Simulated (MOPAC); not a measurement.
# PM7 on MoSe2: a test of settings, part 2 of 2

Aim: start from a run with usual settings and see what each changed setting does to the results.

MOPAC 23.2.5. Earlier steps stand in the parts before.

### 5 Change: method = PM6-ORG

The input, run.mop:

```
PM6-ORG 1SCF GRADIENTS AUX(PRECISION=6) THREADS=1
crystal as a cluster of 3x3x1 conventional cells

Mo 1.654156 1 0.955027 1 -19.596858 1
Se 1.654156 1 0.955027 1 -4.875341 1
Se 1.654156 1 0.955027 1 -8.187037 1
Mo 0.000000 1 3.820109 1 -19.596858 1
Se 0.000000 1 3.820109 1 -4.875341 1
Se 0.000000 1 3.820109 1 -8.187037 1
Mo 0.000000 1 1.910055 1 -13.063703 1
Se 0.000000 1 1.910055 1 -17.941652 1
Se 0.000000 1 1.910055 1 -1.653882 1
Mo -4.962468 1 8.595246 1 -6.530548 1
Se -4.962468 1 8.595246 1 -11.408497 1
Se 0.000000 1 0.000000 1 -14.720192 1
Mo -1.654156 1 6.685191 1 -19.596858 1
Se -1.654156 1 6.685191 1 -4.875341 1
Se -1.654156 1 6.685191 1 -8.187037 1
Mo -1.654156 1 4.775137 1 -13.063703 1
Se -1.654156 1 4.775137 1 -17.941652 1
Se -1.654156 1 4.775137 1 -1.653882 1
Mo 8.270779 1 2.865082 1 -6.530548 1
Se 8.270779 1 2.865082 1 -11.408497 1
Se 8.270779 1 2.865082 1 -14.720192 1
Mo -3.308312 1 7.640219 1 -13.063703 1
Se -3.308312 1 7.640219 1 -17.941652 1
Se -3.308312 1 7.640219 1 -1.653882 1
Mo 6.616623 1 5.730164 1 -6.530548 1
Se 6.616623 1 5.730164 1 -11.408497 1
Se 6.616623 1 5.730164 1 -14.720192 1
Mo 4.962468 1 0.955027 1 -19.596858 1
Se 4.962468 1 0.955027 1 -4.875341 1
Se 4.962468 1 0.955027 1 -8.187037 1
Mo 3.308312 1 3.820109 1 -19.596858 1
Se 3.308312 1 3.820109 1 -4.875341 1
Se 3.308312 1 3.820109 1 -8.187037 1
Mo 3.308312 1 1.910055 1 -13.063703 1
Se 3.308312 1 1.910055 1 -17.941652 1
Se 3.308312 1 1.910055 1 -1.653882 1
Mo -1.654156 1 8.595246 1 -6.530548 1
Se -1.654156 1 8.595246 1 -11.408497 1
Se 3.308312 1 0.000000 1 -14.720192 1
Mo 1.654156 1 6.685191 1 -19.596858 1
Se 1.654156 1 6.685191 1 -4.875341 1
Se 1.654156 1 6.685191 1 -8.187037 1
Mo 1.654156 1 4.775137 1 -13.063703 1
Se 1.654156 1 4.775137 1 -17.941652 1
Se 1.654156 1 4.775137 1 -1.653882 1
Mo 1.654156 1 2.865082 1 -6.530548 1
Se 1.654156 1 2.865082 1 -11.408497 1
Se 1.654156 1 2.865082 1 -14.720192 1
Mo 0.000000 1 7.640219 1 -13.063703 1
Se 0.000000 1 7.640219 1 -17.941652 1
Se 0.000000 1 7.640219 1 -1.653882 1
Mo 0.000000 1 5.730164 1 -6.530548 1
Se 0.000000 1 5.730164 1 -11.408497 1
Se -0.000000 1 5.730164 1 -14.720192 1
Mo 8.270779 1 0.955027 1 -19.596858 1
Se 8.270779 1 0.955027 1 -4.875341 1
Se 8.270779 1 0.955027 1 -8.187037 1
Mo 6.616623 1 3.820109 1 -19.596858 1
Se 6.616623 1 3.820109 1 -4.875341 1
Se 6.616623 1 3.820109 1 -8.187037 1
Mo 6.616623 1 1.910055 1 -13.063703 1
Se 6.616623 1 1.910055 1 -17.941652 1
Se 6.616623 1 1.910055 1 -1.653882 1
Mo 1.654156 1 8.595246 1 -6.530548 1
Se 1.654156 1 8.595246 1 -11.408497 1
Se 6.616623 1 0.000000 1 -14.720192 1
Mo 4.962468 1 6.685191 1 -19.596858 1
Se 4.962468 1 6.685191 1 -4.875341 1
Se 4.962468 1 6.685191 1 -8.187037 1
Mo 4.962468 1 4.775137 1 -13.063703 1
Se 4.962468 1 4.775137 1 -17.941652 1
Se 4.962468 1 4.775137 1 -1.653882 1
Mo 4.962468 1 2.865082 1 -6.530548 1
Se 4.962468 1 2.865082 1 -11.408497 1
Se 4.962468 1 2.865082 1 -14.720192 1
Mo 3.308312 1 7.640219 1 -13.063703 1
Se 3.308312 1 7.640219 1 -17.941652 1
Se 3.308312 1 7.640219 1 -1.653882 1
Mo 3.308312 1 5.730164 1 -6.530548 1
Se 3.308312 1 5.730164 1 -11.408497 1
Se 3.308312 1 5.730164 1 -14.720192 1
Tv -4.962468 1 8.595246 1 0.000000 1
Tv 9.924935 1 0.000000 1 0.000000 1
Tv 0.000000 1 0.000000 1 -19.599466 1
```

Run with:

```sh
$ mopac run.mop
```

Output:

```text
[... start of the log left out ...]
    69        Se          4.9625      6.6852     -8.1870
    70        Mo          4.9625      4.7751    -13.0637
    71        Se          4.9625      4.7751    -17.9417
    72        Se          4.9625      4.7751     -1.6539
    73        Mo          4.9625      2.8651     -6.5305
    74        Se          4.9625      2.8651    -11.4085
    75        Se          4.9625      2.8651    -14.7202
    76        Mo          3.3083      7.6402    -13.0637
    77        Se          3.3083      7.6402    -17.9417
    78        Se          3.3083      7.6402     -1.6539
    79        Mo          3.3083      5.7302     -6.5305
    80        Se          3.3083      5.7302    -11.4085
    81        Se          3.3083      5.7302    -14.7202

          DATA ARE NOT AVAILABLE FOR ELEMENT NO. 42

          Parameters for some elements are missing

           Empirical Formula: Mo27 Se54  =    81 atoms

 ******************************************************************************
 *                                                                            *
 *     Error and normal termination messages reported in this calculation     *
 *                                                                            *
 * Parameters for some elements are missing                                   *
 * JOB ENDED NORMALLY                                                         *
 *                                                                            *
 ******************************************************************************

 TOTAL JOB TIME:             0.00 SECONDS

 == MOPAC DONE ==
```

It took 0.04 s on 1 thread of Arm Neoverse V2, shared host; peak memory 0.014 GiB.

The program refused the job: «Parameters for some elements are missing».

### 6 Change: method = MNDOD

run.mop: that of step 5 with these lines changed.

```diff
@@ -1,2 +1,2 @@
-PM6-ORG 1SCF GRADIENTS AUX(PRECISION=6) THREADS=1
+MNDOD 1SCF GRADIENTS AUX(PRECISION=6) THREADS=1
 crystal as a cluster of 3x3x1 conventional cells
```

Run with:

```sh
$ mopac run.mop
```

Output:

```text
[... start of the log left out ...]
    73        Mo          4.9625      2.8651     -6.5305
    74        Se          4.9625      2.8651    -11.4085
    75        Se          4.9625      2.8651    -14.7202
    76        Mo          3.3083      7.6402    -13.0637
    77        Se          3.3083      7.6402    -17.9417
    78        Se          3.3083      7.6402     -1.6539
    79        Mo          3.3083      5.7302     -6.5305
    80        Se          3.3083      5.7302    -11.4085
    81        Se          3.3083      5.7302    -14.7202

 DATA ARE NOT AVAILABLE FOR ELEMENT NO. 34
 DATA ARE NOT AVAILABLE FOR ELEMENT NO. 42

          SOME ELEMENTS HAVE BEEN SPECIFIED FOR WHICH
          NO PARAMETERS ARE AVAILABLE.  CALCULATION STOPPED.

          Parameters for some elements are missing

           Empirical Formula: Mo27 Se54  =    81 atoms

 ******************************************************************************
 *                                                                            *
 *     Error and normal termination messages reported in this calculation     *
 *                                                                            *
 * Parameters for some elements are missing                                   *
 * JOB ENDED NORMALLY                                                         *
 *                                                                            *
 ******************************************************************************

 TOTAL JOB TIME:             0.00 SECONDS

 == MOPAC DONE ==
```

Wall time 0.04 s (1 thread of Arm Neoverse V2, shared host); peak memory 0.015 GiB.

The program refused the job: «Parameters for some elements are missing».

### 7 Change: ITRY = 3

run.mop: that of step 6 with these lines changed.

```diff
@@ -1,2 +1,2 @@
-MNDOD 1SCF GRADIENTS AUX(PRECISION=6) THREADS=1
+PM7 1SCF ITRY=3 GRADIENTS AUX(PRECISION=6) THREADS=1
 crystal as a cluster of 3x3x1 conventional cells
```

Run with:

```sh
$ mopac run.mop
```

Output:

```text
[... start of the log left out ...]
    71      Se          4.96246800  *   4.77513700  * -17.94165200  *
    72      Se          4.96246800  *   4.77513700  *  -1.65388200  *
    73      Mo          4.96246800  *   2.86508200  *  -6.53054800  *
    74      Se          4.96246800  *   2.86508200  * -11.40849700  *
    75      Se          4.96246800  *   2.86508200  * -14.72019200  *
    76      Mo          3.30831200  *   7.64021900  * -13.06370300  *
    77      Se          3.30831200  *   7.64021900  * -17.94165200  *
    78      Se          3.30831200  *   7.64021900  *  -1.65388200  *
    79      Mo          3.30831200  *   5.73016400  *  -6.53054800  *
    80      Se          3.30831200  *   5.73016400  * -11.40849700  *
    81      Se          3.30831200  *   5.73016400  * -14.72019200  *
    82      Tv         -4.96246800  *   8.59524600  *   0.00000000  *
    83      Tv          9.92493500  *   0.00000000  *   0.00000000  *
    84      Tv          0.00000000  *   0.00000000  * -19.59946600  *

          THE SCF CALCULATION FAILED.

          UNABLE TO ACHIEVE SELF-CONSISTENCE

 ******************************************************************************
 *                                                                            *
 *     Error and normal termination messages reported in this calculation     *
 *                                                                            *
 * THE SCF CALCULATION FAILED.                                                *
 * UNABLE TO ACHIEVE SELF-CONSISTENCE                                         *
 * JOB ENDED NORMALLY                                                         *
 *                                                                            *
 ******************************************************************************

 TOTAL JOB TIME:             1.35 SECONDS

 == MOPAC DONE ==
```

Run time: 1.5 s. Hardware: 1 thread of Arm Neoverse V2, shared host; peak memory 0.054 GiB.

The run did not converge: «UNABLE TO ACHIEVE SELF-CONSISTENCE».

### 8 Change: cluster = 1x1x1

The input, run.mop:

```
PM7 1SCF GRADIENTS AUX(PRECISION=6) THREADS=1
crystal as a cluster of 1x1x1 conventional cells

Mo 1.654156 1 0.955027 1 -19.596858 1
Se 1.654156 1 0.955027 1 -4.875341 1
Se 1.654156 1 0.955027 1 -8.187037 1
Mo 0.000000 1 1.910055 1 -13.063703 1
Se -0.000000 1 1.910055 1 -17.941652 1
Se -0.000000 1 1.910055 1 -1.653882 1
Mo 1.654156 1 2.865082 1 -6.530548 1
Se 1.654156 1 2.865082 1 -11.408497 1
Se 1.654156 1 2.865082 1 -14.720192 1
Tv -1.654156 1 2.865082 1 0.000000 1
Tv 3.308312 1 0.000000 1 0.000000 1
Tv 0.000000 1 0.000000 1 -19.599466 1
```

Run with:

```sh
$ mopac run.mop
```

Output:

```text
[... start of the log left out ...]
     7        Mo          1.6542      2.8651     -6.5305
     8        Se          1.6542      2.8651    -11.4085
     9        Se          1.6542      2.8651    -14.7202

 General Reference for PM7:
 "Optimization of Parameters for Semiempirical Methods VI: More Modifications to the
 NDDO Approximations and Re-optimization of Parameters", J. J. P. Stewart, J. Mol. Mod., 1:32, 19 (2013)

           Empirical Formula: Mo3 Se6  =     9 atoms

          Translation vector length 1:    3.308 Angstroms
          Translation vector length 2:    3.308 Angstroms
          Translation vector length 3:   19.599 Angstroms

          Distance between faces 2 and 3 is unreasonably small: 2.865 Angstroms, min: 4.000
          Distance between faces 1 and 3 is unreasonably small: 2.865 Angstroms, min: 4.000

          One or more translation vectors are unreasonably small
          To over-ride this safety check, add keyword 'GEO-OK'

 ******************************************************************************
 *                                                                            *
 *     Error and normal termination messages reported in this calculation     *
 *                                                                            *
 * One or more translation vectors are unreasonably small                     *
 * JOB ENDED NORMALLY                                                         *
 *                                                                            *
 ******************************************************************************

 TOTAL JOB TIME:             0.00 SECONDS

 == MOPAC DONE ==
```

Wall time 0.04 s (1 thread of Arm Neoverse V2, shared host); peak memory 0.014 GiB.

The program refused the job.

### 9 What moved

What follows sums up all 2 parts.

| change | ends | gap (eV) | energy (meV/atom) | pressure (GPa) | time |
| --- | --- | --- | --- | --- | --- |
| none | converged | 3.01 | 0 | – | 1.9 min |
| method = RM1 | refused | – | – | – | 0.04 s |
| CUTOFP = 10 | converged | +0.07 | -10.0 | – | 1.8 min |
| method = PM6-ORG | refused | – | – | – | 0.04 s |
| method = MNDOD | refused | – | – | – | 0.04 s |
| ITRY = 3 | not converged | – | – | – | 1.5 s |
| cluster = 1x1x1 | refused | – | – | – | 0.04 s |

The first row holds values, the others changes from it. Keys are the program's: temperature in eV (tblite) or K (CP2K), cutoffs in Ry, CUTOFP in Å. CUTOFP = 10 moves the energy by -10.0 meV/atom. 5 of the 6 changes gave no result. The reference state itself is unphysical, so no row gives a property of the crystal; the table shows only how the method answers to its settings.
